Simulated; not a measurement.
# VS: properties of a relaxed candidate, part 2 of 3

The task, for VS: compute bands, density of states and charges, tighten the relaxation and test it by its phonons.

DFT PBE, scalar-relativistic, plane waves, PAW. Earlier steps stand in the parts before.

### Step 4. Tight relaxation for the response runs, on the response runs' mesh and smearing

Contents of input.yaml:

```yaml
crystal:
  lattice:
    - [5.8355257165, 0.0, 0.0]
    - [0.0, 3.2076591539, 0.0]
    - [0.0, 0.0, 5.7959454316]
  atoms:
    - { symbol: V, position: [0.0115247375, 0.25, 0.8043710581] }
    - { symbol: V, position: [0.4884752625, 0.75, 0.3043710581] }
    - { symbol: V, position: [0.5115247375, 0.25, 0.6956289419] }
    - { symbol: V, position: [0.9884752625, 0.75, 0.1956289419] }
    - { symbol: S, position: [0.2179700479, 0.25, 0.4236852539] }
    - { symbol: S, position: [0.2820299521, 0.75, 0.9236852539] }
    - { symbol: S, position: [0.7179700479, 0.25, 0.0763147461] }
    - { symbol: S, position: [0.7820299521, 0.75, 0.5763147461] }
basis:
  ecutwfc: 420
kpoints:
  mp_grid: { grid: [8, 12, 8] }
hamiltonian:
  xc: pbe
scf:
  occupations: { method: fermi_dirac, width: 0.15 }
output:
  forces: true
  stress: true
  eigenvalues: true
relax:
  adjacent_minimum: "off"
  f_tol: 0.001
  max_steps: 60
  cell: { stress_tol: 0.01 }
```

On the command line:

```sh
$ dft run input.yaml --threads 1 --pin off --max-ram 2560MiB --backend cpu --events-out ev --progress --plain --runs-dir out
```

Output:

```text
Warning: RAYON_NUM_THREADS=1 ignored (pool sized by the plan → 1); use --threads N
band count auto-derived: 47 (N_el = 76.0; filled up to band 38; 46 by the electrons, moments and atoms)
Engine: dft, x86_64-unknown-linux-gnu
Pseudopotentials: kind: paw
Pseudopotential: V, paw, valence charge 13, recommended cutoff 420 eV (normal), V.paw
Pseudopotential: S, paw, valence charge 6, recommended cutoff 420 eV (normal), S.paw
Functional definition: PBE
  parameter kappa = 0.804
  parameter beta = 0.06672455060314922
  exchange = pbe_x(kappa = kappa, mu = beta*pi^2/3)
  correlation = pbe_c(beta = beta)
Crystal: 8 atoms, lattice volume = 108.491 Å³
Basis set: ecut = 420 eV, 2139 PW (Γ), exchange–correlation on 80×48×80 points (8 copies of the dense FFT grid, shifted against one another)
Bands: 47, of which v1, the nominal top of the filled ones, is band 38 counted from 1 (37 counted from 0)
Symmetry: 8 space group operations
Space group: Pnma (ITA 62), of the structure as read, at distance tolerance 4.8e-5 Å
k-points: 175 of 768
Non-local potential: V, projectors of the file, l = 0: 3, l = 1: 2, l = 2: 3, l = 3: 1
Non-local potential: S, projectors of the file, l = 0: 2, l = 1: 2, l = 2: 2
PAW form: soft (Blöchl's): semilocal exchange-correlation on the pseudo side does not see the compensation charge
PAW one-centre angular grid: V, 590 points (default); XC on 64 Gauss nodes
PAW one-centre angular grid: S, 110 points (default); XC on 64 Gauss nodes
Initial density: superposition of atomic densities (neutral atoms: chi_scale 0, normalization atom), corrected by the library's trained network
Initial wavefunctions: pseudopotential atomic-orbital guess
Functional: x = pbe(κ = 0.804, μ = 0.2195149727645171), c = pbe(β = 0.06672455060314922)
SCF iter   1: F=—  HF=-15265.442500 eV  |F-HF|=—  |Δ(HF+E_count)|=         —  Δρ=6.28e-3  dr2=1.62e-2  ethr=1.77e-3  ⟨swp⟩=5.1  Hψ=27482  notcnv=0
preconditioner: auto → Kerker (q_TF=auto, 2.571 Å⁻¹)  [metal: Δε(μ)=0.005 eV  Ē_g=6.935 eV  σ=0.150 eV  W_gap=0.01  n_scr=38 (ndim 8)  ℏωp=23.6 eV  f_vac=0.000  D(μ)=7.10/eV (n_scr^D=78)]
SCF iter   2: F=—  HF=-15265.438976 eV  |F-HF|=—  |Δ(HF+E_count)|=   3.52e-3  Δρ=3.25e-3  dr2=4.69e-3  ethr=2.14e-5  ⟨swp⟩=2.0  Hψ=13081  notcnv=0
SCF iter   3: F=—  HF=-15265.440224 eV  |F-HF|=—  |Δ(HF+E_count)|=   1.25e-3  Δρ=6.69e-4  dr2=4.33e-4  ethr=6.16e-6  ⟨swp⟩=2.5  Hψ=12408  notcnv=0
SCF iter   4: F=—  HF=-15265.440221 eV  |F-HF|=—  |Δ(HF+E_count)|=   3.77e-6  Δρ=2.00e-4  dr2=4.92e-5  ethr=5.69e-7  ⟨swp⟩=2.0  Hψ=11325  notcnv=0
SCF iter   5: F=—  HF=-15265.440357 eV  |F-HF|=—  |Δ(HF+E_count)|=   1.36e-4  Δρ=7.10e-5  dr2=6.26e-6  ethr=6.47e-8  ⟨swp⟩=2.3  Hψ=12522  notcnv=0
SCF iter   6: F=—  HF=-15265.440357 eV  |F-HF|=—  |Δ(HF+E_count)|=   2.19e-7  Δρ=1.62e-5  dr2=2.46e-7  ethr=8.24e-9  ⟨swp⟩=2.0  Hψ=11353  notcnv=0
SCF iter   7: F=-15265.440357 eV  HF=-15265.440357 eV  |F-HF|=5.87e-9  |Δ(HF+E_count)|=   7.92e-8  Δρ=5.39e-6  dr2=1.88e-8  ethr=1.32e-10  ⟨swp⟩=4.7  Hψ=28284  notcnv=0
SCF 1 converged in 7 iterations: F = -15265.440357 eV  dr2 = 1.88e-8
relax step   1: F+E_penalty+E_count = -15265.44035686 eV  Δ(F+E_penalty+E_count) = +0.000e0 eV  max|allowed force component| = 3.810e-2 eV/Å  Δτ_max = 0.0000 Å  P = +0.567 GPa  Ω = 108.491 Å³  (7 SCF iters, dr2 threshold 1.00e-7 eV, accepted)
Crystal: 8 atoms, lattice volume = 108.797 Å³
Basis set: ecut = 420 eV, 2147 PW (Γ), exchange–correlation on 80×48×80 points (8 copies of the dense FFT grid, shifted against one another)
Initial density: handed on by an earlier stage of this run
Initial wavefunctions: those handed on with the density
iter 1 solved again at ethr=1.02e-6 eV; its pass at ethr=3.10e-3 eV (dr2=7.77e-4 eV) is discarded
SCF iter   1: F=—  HF=-15265.441301 eV  |F-HF|=—  |Δ(HF+E_count)|=         —  Δρ=6.32e-4  dr2=7.25e-4  ethr=1.02e-6  ⟨swp⟩=2.5  Hψ=34346  notcnv=0
preconditioner: auto → Kerker (q_TF=auto, 2.570 Å⁻¹)  [metal: Δε(μ)=0.010 eV  Ē_g=6.929 eV  σ=0.150 eV  W_gap=0.02  n_scr=38 (ndim 8)  ℏωp=23.6 eV  f_vac=0.000  D(μ)=7.19/eV (n_scr^D=78)]
SCF iter   2: F=—  HF=-15265.441341 eV  |F-HF|=—  |Δ(HF+E_count)|=   4.05e-5  Δρ=3.58e-4  dr2=2.64e-4  ethr=9.54e-7  ⟨swp⟩=1.0  Hψ=8225  notcnv=0
SCF iter   3: F=—  HF=-15265.441270 eV  |F-HF|=—  |Δ(HF+E_count)|=   7.12e-5  Δρ=7.27e-5  dr2=9.79e-6  ethr=3.47e-7  ⟨swp⟩=2.0  Hψ=11407  notcnv=0
SCF iter   4: F=—  HF=-15265.441268 eV  |F-HF|=—  |Δ(HF+E_count)|=   1.82e-6  Δρ=3.52e-5  dr2=1.29e-6  ethr=1.29e-8  ⟨swp⟩=2.0  Hψ=11519  notcnv=0
iter 5 did not close the SCF: its close was put off for the readings that it lacked (scf_convergence_deferred on its scf_iter line)
SCF iter   5: F=-15265.441268 eV  HF=-15265.441268 eV  |F-HF|=4.45e-9  |Δ(HF+E_count)|=   8.90e-8  Δρ=7.71e-6  dr2=6.23e-8  ethr=1.69e-9  ⟨swp⟩=2.5  Hψ=14463  notcnv=0
SCF iter   6: F=-15265.441268 eV  HF=-15265.441268 eV  |F-HF|=1.40e-9  |Δ(HF+E_count)|=   1.32e-8  Δρ=2.60e-6  dr2=6.74e-9  ethr=8.19e-11  ⟨swp⟩=1.9  Hψ=22840  notcnv=0
SCF 2 converged in 6 iterations: F = -15265.441268 eV  dr2 = 6.74e-9
relax step   2: F+E_penalty+E_count = -15265.44126800 eV  Δ(F+E_penalty+E_count) = -9.111e-4 eV  max|allowed force component| = 2.264e-2 eV/Å  Δτ_max = 0.0035 Å  P = +0.096 GPa  Ω = 108.797 Å³  energy of the carried Pulay correction = -9.346e-5 eV  (6 SCF iters, dr2 threshold 8.00e-7 eV, accepted)
Crystal: 8 atoms, lattice volume = 108.878 Å³
iter 1 solved again at ethr=3.16e-7 eV; its pass at ethr=3.10e-3 eV (dr2=2.40e-4 eV) is discarded
SCF iter   1: F=—  HF=-15265.441349 eV  |F-HF|=—  |Δ(HF+E_count)|=         —  Δρ=3.69e-4  dr2=2.32e-4  ethr=3.16e-7  ⟨swp⟩=2.4  Hψ=32381  notcnv=0
preconditioner: auto → Kerker (q_TF=auto, 2.570 Å⁻¹)  [metal: Δε(μ)=0.005 eV  Ē_g=6.926 eV  σ=0.150 eV  W_gap=0.01  n_scr=38 (ndim 8)  ℏωp=23.6 eV  f_vac=0.000  D(μ)=7.20/eV (n_scr^D=78)]
SCF iter   2: F=—  HF=-15265.441318 eV  |F-HF|=—  |Δ(HF+E_count)|=   3.13e-5  Δρ=2.06e-4  dr2=8.27e-5  ethr=3.06e-7  ⟨swp⟩=1.0  Hψ=8225  notcnv=0
SCF iter   3: F=—  HF=-15265.441461 eV  |F-HF|=—  |Δ(HF+E_count)|=   1.43e-4  Δρ=4.03e-5  dr2=2.79e-6  ethr=1.09e-7  ⟨swp⟩=2.0  Hψ=11423  notcnv=0
SCF iter   4: F=—  HF=-15265.441453 eV  |F-HF|=—  |Δ(HF+E_count)|=   7.74e-6  Δρ=1.86e-5  dr2=3.74e-7  ethr=3.67e-9  ⟨swp⟩=2.0  Hψ=11624  notcnv=0
iter 5 did not close the SCF: its close was put off for the readings that it lacked (scf_convergence_deferred on its scf_iter line)
SCF iter   5: F=-15265.441453 eV  HF=-15265.441453 eV  |F-HF|=1.07e-8  |Δ(HF+E_count)|=   3.34e-8  Δρ=4.79e-6  dr2=2.49e-8  ethr=4.92e-10  ⟨swp⟩=2.4  Hψ=14034  notcnv=0
SCF iter   6: F=-15265.441453 eV  HF=-15265.441453 eV  |F-HF|=1.49e-10  |Δ(HF+E_count)|=  1.82e-12  Δρ=1.50e-6  dr2=2.47e-9  ethr=3.28e-11  ⟨swp⟩=1.8  Hψ=26967  notcnv=0
SCF 3 converged in 6 iterations: F = -15265.441453 eV  dr2 = 2.47e-9
relax step   3: F+E_penalty+E_count = -15265.44145317 eV  Δ(F+E_penalty+E_count) = -1.852e-4 eV  max|allowed force component| = 9.969e-3 eV/Å  Δτ_max = 0.0025 Å  P = -0.047 GPa  Ω = 108.878 Å³  energy of the carried Pulay correction = -1.181e-4 eV  (6 SCF iters, dr2 threshold 5.35e-8 eV, accepted)
[... 10 lines left out ...]
relax step   4: F+E_penalty+E_count = -15265.44150478 eV  Δ(F+E_penalty+E_count) = -5.162e-5 eV  max|allowed force component| = 8.586e-3 eV/Å  Δτ_max = 0.0023 Å  P = -0.016 GPa  Ω = 108.816 Å³  energy of the carried Pulay correction = -9.913e-5 eV  (6 SCF iters, dr2 threshold 1.26e-8 eV, accepted)
[... 11 lines left out ...]
relax step   5: F+E_penalty+E_count = -15265.44154323 eV  Δ(F+E_penalty+E_count) = -3.844e-5 eV  max|allowed force component| = 6.228e-3 eV/Å  Δτ_max = 0.0015 Å  P = +0.031 GPa  Ω = 108.792 Å³  energy of the carried Pulay correction = -9.190e-5 eV  (6 SCF iters, dr2 threshold 3.12e-8 eV, accepted)
[... 11 lines left out ...]
relax step   6: F+E_penalty+E_count = -15265.44156035 eV  Δ(F+E_penalty+E_count) = -1.712e-5 eV  max|allowed force component| = 8.474e-4 eV/Å  Δτ_max = 0.0011 Å  P = +0.005 GPa  Ω = 108.812 Å³  energy of the carried Pulay correction = -9.800e-5 eV  (6 SCF iters, dr2 threshold 1.36e-8 eV, accepted)
Initial wavefunctions: pseudopotential atomic-orbital guess (no wavefunctions were taken with the density)
iter 1 solved again at ethr=9.40e-8 eV; its pass at ethr=3.10e-3 eV (dr2=7.15e-5 eV) is discarded
SCF iter   1: F=—  HF=-15265.441480 eV  |F-HF|=—  |Δ(HF+E_count)|=         —  Δρ=4.39e-5  dr2=4.74e-8  ethr=9.40e-8  ⟨swp⟩=3.5  Hψ=49687  notcnv=0
preconditioner: auto → Kerker (q_TF=auto, 2.570 Å⁻¹)  [metal: Δε(μ)=0.010 eV  Ē_g=6.927 eV  σ=0.150 eV  W_gap=0.02  n_scr=38 (ndim 8)  ℏωp=23.6 eV  f_vac=0.000  D(μ)=7.21/eV (n_scr^D=78)]
SCF iter   2: F=—  HF=-15265.441661 eV  |F-HF|=—  |Δ(HF+E_count)|=   1.82e-4  Δρ=2.24e-5  dr2=1.45e-8  ethr=6.24e-11  ⟨swp⟩=2.4  Hψ=16065  notcnv=0
SCF iter   3: F=—  HF=-15265.441664 eV  |F-HF|=—  |Δ(HF+E_count)|=   2.17e-6  Δρ=2.14e-6  dr2=6.69e-10  ethr=1.90e-11  ⟨swp⟩=2.3  Hψ=10477  notcnv=0
SCF iter   4: F=—  HF=-15265.441664 eV  |F-HF|=—  |Δ(HF+E_count)|=   1.67e-8  Δρ=2.99e-7  dr2=6.03e-11  ethr=1.00e-12  ⟨swp⟩=2.4  Hψ=13669  notcnv=0
SCF iter   5: F=—  HF=-15265.441664 eV  |F-HF|=—  |Δ(HF+E_count)|=  7.28e-12  Δρ=1.47e-7  dr2=1.66e-11  ethr=1.00e-12  ⟨swp⟩=1.0  Hψ=8225  notcnv=0
iter 6 did not close the SCF: its close was put off for the readings that it lacked (scf_convergence_deferred on its scf_iter line)
SCF iter   6: F=-15265.441664 eV  HF=-15265.441664 eV  |F-HF|=5.46e-12  |Δ(HF+E_count)|=  1.82e-12  Δρ=2.34e-8  dr2=5.90e-13  ethr=1.00e-12  ⟨swp⟩=1.0  Hψ=8225  notcnv=0
iter 7 did not close the SCF: its close was put off for the readings that it lacked (scf_convergence_deferred on its scf_iter line)
SCF iter   7: F=-15265.441664 eV  HF=-15265.441664 eV  |F-HF|=1.82e-12  |Δ(HF+E_count)|=    0.00e0  Δρ=1.49e-8  dr2=2.44e-13  ethr=1.00e-12  ⟨swp⟩=1.0  Hψ=8225  notcnv=0
iter 8 did not close the SCF: its close was put off for the readings that it lacked (scf_convergence_deferred on its scf_iter line)
SCF iter   8: F=-15265.441664 eV  HF=-15265.441664 eV  |F-HF|=3.64e-12  |Δ(HF+E_count)|=  5.46e-12  Δρ=7.49e-9  dr2=5.17e-14  ethr=1.00e-12  ⟨swp⟩=1.0  Hψ=8225  notcnv=0
iter 9 did not close the SCF: its close was put off for the readings that it lacked (scf_convergence_deferred on its scf_iter line)
SCF iter   9: F=-15265.441664 eV  HF=-15265.441664 eV  |F-HF|=1.82e-12  |Δ(HF+E_count)|=    0.00e0  Δρ=3.63e-9  dr2=8.79e-15  ethr=1.00e-12  ⟨swp⟩=1.0  Hψ=8225  notcnv=0
SCF iter  10: F=-15265.441664 eV  HF=-15265.441664 eV  |F-HF|=1.82e-12  |Δ(HF+E_count)|=  3.64e-12  Δρ=3.71e-10  dr2=9.40e-17  ethr=1.00e-12  ⟨swp⟩=2.0  Hψ=20973  notcnv=0
SCF 7 converged in 10 iterations: F = -15265.441664 eV  dr2 = 9.40e-17
relax step   7: F+E_penalty+E_count = -15265.44166365 eV  Δ(F+E_penalty+E_count) = -1.033e-4 eV  max|allowed force component| = 8.426e-4 eV/Å  Δτ_max = 0.0000 Å  P = +0.005 GPa  Ω = 108.812 Å³  stress off target by 8.25e-3 GPa  SCF on the basis re-selected at this cell (its energy is not comparable with the rows above)  (10 SCF iters)
basis re-selected at this cell: Δ(F+E_penalty+E_count) = -1.033e-4 eV, ΔP = -0.000 GPa vs the last step (what re-selecting the basis moved, of the pressure what is left beyond the Pulay correction that the steps carried, after the strain that the cell walked since its last selection, with what the two solves' SCF thresholds leave and, on support functions, any second-order correction that the steps lacked; it is no measure of the basis error at this ecutwfc). This SCF's stress stands 8.25e-3 GPa from its target on what of the cell is left free (relax.cell.stress_tol is 1.00e-2 GPa) and its largest allowed force component is 8.43e-4 eV/Å (relax.f_tol is 1.00e-3 eV/Å): within both
SCF converged after 10 iterations
Free energy (F): -15265.441664 eV
Harris-Foulkes:  -15265.441664 eV  (|F-HF|=1.82e-12)
Internal energy: -15264.912330 eV  (E = F + TS)
E sigma→0 (E₀):  -15265.176997 eV
Entropy (-TS):   -0.529333 eV (-66.167 meV/atom)
Fermi energy:    14.887245 eV
--- Per-component energies (eV) ---
  E_band       = -566.448239
  E_kinetic    = 1792.022060
  E_local      = -4749.710344  (includes V_loc(G=0)·N_el)
  E_nonlocal   = -66.290072
  E_hartree    = 2148.170385
  E_xc         = -916.854889
  E_vxc        = -1020.766563  (∫ρ·V_xc dr)
  E_paw        = -6856.811438  (= ΣΔE_a)
  E_vpaw       = -818.045159  (= ΣTr[D̂ρ^β])
  E_aug_tail   = 0.001070  (compensation charges beyond the density's cutoff)
  E_ewald      = -6615.439100
  E_smearing   = -0.529333  (= −TS)
  E_closure    = -0.000000  (closes the sum)
  Σ components = -15265.441664   (vs F -15265.441664, Δ=0.00e0)
--- Forces (eV/Å), atoms counted from 1 ---
  atom   1  V      0.00009294     0.00000000    -0.00018955
  atom   2  V     -0.00009294     0.00000000    -0.00018955
  atom   3  V      0.00009294     0.00000000     0.00018955
  atom   4  V     -0.00009294    -0.00000000     0.00018955
  atom   5  S     -0.00084257     0.00000000    -0.00010021
  atom   6  S      0.00084257     0.00000000    -0.00010021
  atom   7  S     -0.00084257     0.00000000     0.00010021
  atom   8  S      0.00084257     0.00000000     0.00010021
  max |Σ_I F_I| component: 2.17e-19 eV/Å
--- Stress (GPa, compression-positive) ---
        0.008253       0.000000       0.000000
       -0.000000       0.006725      -0.000000
        0.000000      -0.000000      -0.001359
  P = ⅓ Tr σ = 0.0045 GPa (0.045 kbar)
--- Band table (eV; the first three rows and the last of 175) ---
  k-point 0: bands = ["-49.6810", "-49.6631", "-49.6417", "-49.6244", "-23.7432", "-23.6981", "-23.6149", "-23.6125", "-23.5567", "-23.5490", "-23.5279", "-23.4938", "-23.4610", "-23.4416", "-23.3899", "-23.3742", "-1.4471", "0.4227", "0.4544", "0.6190", "6.6901", "6.8143", "8.4597", "9.1018", "9.1555", "10.2824", "10.5644", "10.6265", "11.6013", "11.9366", "12.1959", "12.4578", "12.5356", "12.8916", "13.8045", "13.8208", "14.1157", "14.3913", "14.5891", "15.1406", "15.5343", "15.6416", "15.6900", "15.9071", "15.9656", "16.1148", "16.4395"]
  k-point 1: bands = ["-49.6805", "-49.6641", "-49.6407", "-49.6249", "-23.7415", "-23.6995", "-23.6139", "-23.6127", "-23.5532", "-23.5482", "-23.5286", "-23.4955", "-23.4603", "-23.4424", "-23.3910", "-23.3762", "-1.3961", "0.2974", "0.4362", "0.6726", "6.6264", "7.1086", "8.5194", "8.7526", "9.4134", "10.3089", "10.5534", "10.5711", "11.6094", "11.8606", "11.9146", "12.4950", "12.4984", "12.7262", "13.8279", "13.8433", "14.2651", "14.5280", "14.6335", "15.0889", "15.1827", "15.6004", "15.8294", "16.0224", "16.0783", "16.1528", "16.4104"]
  k-point 2: bands = ["-49.6789", "-49.6667", "-49.6381", "-49.6264", "-23.7366", "-23.7039", "-23.6122", "-23.6115", "-23.5458", "-23.5443", "-23.5308", "-23.5006", "-23.4583", "-23.4446", "-23.3933", "-23.3814", "-1.2464", "-0.0014", "0.4746", "0.6922", "6.7200", "7.6710", "8.3035", "8.6937", "9.5630", "10.3809", "10.4169", "10.5845", "11.2563", "11.5916", "11.6380", "12.3985", "12.5140", "12.5671", "13.8940", "13.9052", "14.5037", "14.6723", "14.7320", "14.8770", "14.9774", "15.5064", "15.8460", "16.1497", "16.2035", "16.3713", "16.3838"]
  k-point 174: bands = ["-49.6456", "-49.6456", "-49.6456", "-49.6456", "-23.6522", "-23.6522", "-23.6522", "-23.6522", "-23.6071", "-23.6071", "-23.6071", "-23.6071", "-23.4287", "-23.4287", "-23.4287", "-23.4287", "0.7347", "0.7347", "0.7347", "0.7347", "7.2376", "7.2376", "7.2376", "7.2376", "9.8127", "9.8127", "9.8127", "9.8127", "10.3784", "10.3784", "10.3784", "10.3784", "13.2720", "13.2720", "13.2720", "13.2720", "15.3663", "15.3663", "15.3663", "15.3663", "16.0527", "16.0527", "16.0527", "16.0527", "16.8725", "16.8725", "16.8725"]
--- Relaxed structure (6 steps of the walk, 6 accepted, 1 SCFs on fresh bases) ---
  F+E_penalty+E_count = -15265.44166365 eV   max|allowed force component| = 8.426e-4 eV/Å   (the final SCF, on the basis selected at the relaxed cell)
  cell:  # Å, volume = 108.8118 Å³
    - [5.848012788019652, -1.494866362366253e-33, -1.2076752878229828e-33]
    - [-8.216949087454691e-34, 3.2077524749492543, 1.456810949484629e-19]
    - [-1.1994840580553599e-33, 2.6323235612812044e-19, 5.8005187816004655]
  atoms:
    - { symbol: V, position: [0.010486623737384173, 0.25, 0.8033226125142804] }
    - { symbol: V, position: [0.4895133762626159, 0.75, 0.3033226125142801] }
    - { symbol: V, position: [0.5104866237373841, 0.25, 0.6966773874857198] }
    - { symbol: V, position: [0.9895133762626157, 0.75, 0.19667738748571986] }
    - { symbol: S, position: [0.21858935236111776, 0.25, 0.42339748881206685] }
    - { symbol: S, position: [0.28141064763888224, 0.75, 0.923397488812067] }
    - { symbol: S, position: [0.7185893523611178, 0.25, 0.07660251118793321] }
    - { symbol: S, position: [0.7814106476388821, 0.75, 0.5766025111879333] }
```

Run time: 3.3 min. Hardware: 1 thread of Intel Xeon 6975P-C (Granite Rapids), shared host; peak memory 0.9 GiB.

Step by step:

| step | energy from step 1 (eV/cell) | largest force component (eV/Å) | pressure (GPa) | volume (Å³) |
| --- | --- | --- | --- | --- |
| 1 | 0.0000 | 0.0381 | 0.57 | 108.49 |
| 2 | -0.0009 | 0.0226 | 0.10 | 108.80 |
| 3 | -0.0011 | 0.0100 | -0.05 | 108.88 |
| 4 | -0.0011 | 0.0086 | -0.02 | 108.82 |
| 5 | -0.0012 | 0.0062 | 0.03 | 108.79 |
| 6 | -0.0012 | 0.0008 | 0.00 | 108.81 |
| 7 | -0.0013 | 0.0008 | 0.00 | 108.81 |

Step 1 is the start. Step 7 repeats the geometry before it on a plane-wave basis chosen anew for that cell, so its energy need not be comparable with the rows above.

|  | before | after | change |
| --- | --- | --- | --- |
| a (Å) | 5.836 | 5.848 | +0.2 % |
| b (Å) | 3.208 | 3.208 | 0.0 % |
| c (Å) | 5.796 | 5.801 | +0.1 % |
| volume (Å³/atom) | 13.56 | 13.60 | +0.3 % |
| shortest distance (Å) | 2.328 | 2.330 | +0.1 % |
| space group (0.01 Å) | Pnma | Pnma | same |

Forces and stress were held to the start's 8 operations: a distortion of lower symmetry was not tested.

[end of part 2 of 3]
